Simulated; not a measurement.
The geometry is COD entry 9008779, unchecked; take it as a test cell.

ZrO: DFT, r2SCAN, PAW with the program's default frozen-core files, scalar-relativistic. What sets it apart from a plain run of this crystal: functional r2scan.

Command: `dft run input.yaml --threads 1 --pin off --max-ram 2048MiB --backend cpu --events-out ev --progress --plain --runs-dir out` The run took 5.6 s on 1 thread of Arm Neoverse V2 (shared host), peak memory 0.39 GiB.

```yaml
crystal:
  lattice:
    - [0.0, 2.31, 2.31]
    - [2.31, 0.0, 2.31]
    - [2.31, 2.31, 0.0]
  atoms:
    - { symbol: Zr, position: [0.0, 0.0, 0.0] }
    - { symbol: O, position: [0.5, 0.5, 0.5] }
kpoints:
  mp_grid: { grid: [10, 10, 10] }
  band_path:
    path:
      - [0.0, 0.0, 0.0]
      - [0.5, 0.0, 0.5]
      - [0.625, 0.25, 0.625]
      - [0.375, 0.375, 0.75]
      - [0.0, 0.0, 0.0]
      - [0.5, 0.5, 0.5]
      - [0.5, 0.25, 0.75]
      - [0.5, 0.0, 0.5]
    npoints: 5
scf:
  occupations: { method: fermi_dirac, width: 0.02 }
hamiltonian:
  xc: r2scan
  pseudopotentials: { kind: paw }
output:
  forces: true
  stress: true
  eigenvalues: true
  efg: { contact_densities: true }
  write_density: true
  write_potential: true
  elf: true
  volumetric_format: npy
```

Output (standing set-up lines are left out):

```
Pseudopotential: Zr, paw, valence charge 12, recommended cutoff 500 eV (meta_gga)
Pseudopotential: O, paw, valence charge 6, recommended cutoff 500 eV (meta_gga)
Functional definition: r2SCAN
  parameter k0 = 0.174
  parameter k1 = 0.065
  parameter a1 = 4.9479
  exchange = r2scan_x(k0 = k0, k1 = k1, a1 = a1)
  correlation = r2scan_c
Basis set: ecut = 500 eV, 609 PW (Γ), exchange–correlation on 96×96×96 points (64 copies of the dense FFT grid, shifted against one another)
PAW frozen core: Zr, regenerated for the run's functional (the file was generated under x = pbe(κ = 0.804, μ = 0.2195149727645171), c = pbe(β = 0.06672455060314922))
PAW frozen core: O, regenerated for the run's functional (the file was generated under x = pbe(κ = 0.804, μ = 0.2195149727645171), c = pbe(β = 0.06672455060314922))
PAW one-centre angular grid: Zr, 590 points (default); XC on 160 Gauss nodes
PAW one-centre angular grid: O, 302 points (default); XC on 160 Gauss nodes
Functional: x = r2scan, c = r2scan; τ floored in thin density (d = 2e-4 eV/Å³)
SCF iter   1: F=—  HF=-4765.788919 eV  |F-HF|=—  |Δ(HF+E_count)|=         —  Δρ=1.10e-2  dr2=2.22e-2  dr2_τ=7.14e-2  ethr=1.77e-3  ⟨swp⟩=5.9  Hψ=3118  notcnv=0
preconditioner: auto → none  [metal: Δε(μ)=0.043 eV  Ē_g=12.188 eV  σ=0.020 eV  W_gap=0.49  n_scr=8 (ndim 8)  ℏωp=23.6 eV  f_vac=0.000  D(μ)=0.91/eV (n_scr^D=8)  sad-step TF]
SCF iter   2: F=—  HF=-4765.894173 eV  |F-HF|=—  |Δ(HF+E_count)|=   1.05e-1  Δρ=7.11e-3  dr2=9.24e-3  dr2_τ=3.61e-4  ethr=1.24e-4  ⟨swp⟩=2.0  Hψ=1409  notcnv=0  defer=1
SCF iter   3: F=—  HF=-4765.897170 eV  |F-HF|=—  |Δ(HF+E_count)|=   3.00e-3  Δρ=8.07e-3  dr2=1.43e-2  dr2_τ=1.25e-3  ethr=5.13e-5  ⟨swp⟩=2.3  Hψ=1053  notcnv=0  defer=1
SCF iter   4: F=—  HF=-4765.894063 eV  |F-HF|=—  |Δ(HF+E_count)|=   3.11e-3  Δρ=2.33e-3  dr2=1.26e-3  dr2_τ=3.66e-5  ethr=5.13e-5  ⟨swp⟩=2.0  Hψ=1058  notcnv=0  defer=1
SCF iter   5: F=—  HF=-4765.893842 eV  |F-HF|=—  |Δ(HF+E_count)|=   2.21e-4  Δρ=6.79e-4  dr2=1.15e-4  dr2_τ=3.44e-6  ethr=7.02e-6  ⟨swp⟩=1.7  Hψ=859  notcnv=0  defer=1
SCF iter   6: F=—  HF=-4765.893821 eV  |F-HF|=—  |Δ(HF+E_count)|=   2.16e-5  Δρ=2.96e-5  dr2=1.99e-7  dr2_τ=3.88e-8  ethr=6.41e-7  ⟨swp⟩=2.0  Hψ=811  notcnv=0  defer=1
SCF iter   7: F=—  HF=-4765.893821 eV  |F-HF|=—  |Δ(HF+E_count)|=   2.82e-7  Δρ=1.18e-5  dr2=3.41e-8  dr2_τ=1.75e-9  ethr=5.56e-10  ⟨swp⟩=9.0  Hψ=4403  notcnv=0
SCF iter   8: F=-4765.893821 eV  HF=-4765.893821 eV  |F-HF|=3.18e-10  |Δ(HF+E_count)|=   3.27e-9  Δρ=1.28e-6  dr2=3.77e-10  dr2_τ=4.04e-11  ethr=1.90e-10  ⟨swp⟩=5.1  Hψ=3392  notcnv=0
SCF 1 converged in 8 iterations: F = -4765.893821 eV  dr2 = 3.77e-10
  greatest PAW one-centre occupation: 0.989 electrons in one spin orbital (limit 2), on the Zr atom at site 0 (counted from 0), in its partial waves of l = 0
NSCF: frozen V_eff on 36 k-points
SCF converged after 8 iterations
Free energy (F): -4765.893821 eV
Harris-Foulkes:  -4765.893821 eV  (|F-HF|=3.18e-10)
Internal energy: -4765.892757 eV  (E = F + TS)
E sigma→0 (E₀):  -4765.893289 eV
Entropy (-TS):   -0.001064 eV (-0.532 meV/atom)
Fermi energy:    18.134777 eV
--- Per-component energies (eV) ---
  E_band       = -48.553733
  E_kinetic    = 512.753580
  E_local      = -755.318896  (includes V_loc(G=0)·N_el)
  E_nonlocal   = 126.852035
  E_hartree    = 242.069882
  E_xc         = -230.541751
  E_vxc        = -318.421638  (∫ρ·V_xc dr)
  E_paw        = -3130.853434  (= ΣΔE_a)
  E_vpaw       = -117.597974  (= ΣTr[D̂ρ^β])
  E_aug_tail   = 0.000995  (compensation charges beyond the density's cutoff)
  E_vtau       = 19.038448  (kinetic-family band-sum trace: ∫τ·v_τ [+ j·A + Jᵃ·Aᵃ] dr)
  E_ewald      = -1530.658484
  E_core_change = -0.196683  (= ΣΔE_core)
  E_smearing   = -0.001064  (= −TS)
  E_closure    = 0.000000  (closes the sum)
  Σ components = -4765.893821   (vs F -4765.893821, Δ=0.00e0)
--- Forces (eV/Å), atoms counted from 1 ---
  atom   1  Zr    -0.00000000     0.00000000     0.00000000
  atom   2  O      0.00000000     0.00000000     0.00000000
  max |Σ_I F_I| component: 1.49e-29 eV/Å
--- Stress (GPa, compression-positive) ---
       -5.609467       0.000000       0.000000
       -0.000000      -5.609467       0.000000
        0.000000       0.000000      -5.609467
  P = ⅓ Tr σ = -5.6095 GPa (-56.095 kbar)
--- PAW observables at the nuclei: V_zz in 10²¹ V/m², potentials from the cell's mean, atoms counted from 1 ---
  atom   1  Zr V_zz =    -0.000000   η = 0.0000   by run symmetry: forbidden
            electrostatic potential = -5930.058179 V   contact ρ = 490140.977656 e/Å³
  atom   2  O  V_zz =    -0.000000   η = 0.0000   by run symmetry: forbidden
            electrostatic potential = -630.530854 V   contact ρ = 2151.388566 e/Å³
--- Band table (eV; the first three rows and the last of 47) ---
  k-point 0: bands = ["-33.8981", "-10.8665", "-10.8665", "-10.8665", "-4.9441", "11.7642", "11.7642", "11.7642", "17.1564", "17.1564", "17.1564", "17.5239", "19.3648"]
  k-point 1: bands = ["-33.8852", "-11.0161", "-10.8746", "-10.8746", "-4.7864", "11.3084", "11.5195", "11.5195", "17.1581", "17.3885", "17.3885", "18.0770", "19.7788"]
  k-point 2: bands = ["-33.8515", "-11.3772", "-10.8955", "-10.8955", "-4.4028", "10.3329", "10.9664", "10.9664", "17.2981", "18.0305", "18.0305", "19.3485", "20.8220"]
  k-point 46: bands = ["-33.7191", "-11.5559", "-11.3900", "-11.3419", "-4.3607", "10.1132", "10.6489", "10.8004", "16.5447", "18.6571", "20.7499", "21.8817", "22.8423"]
```
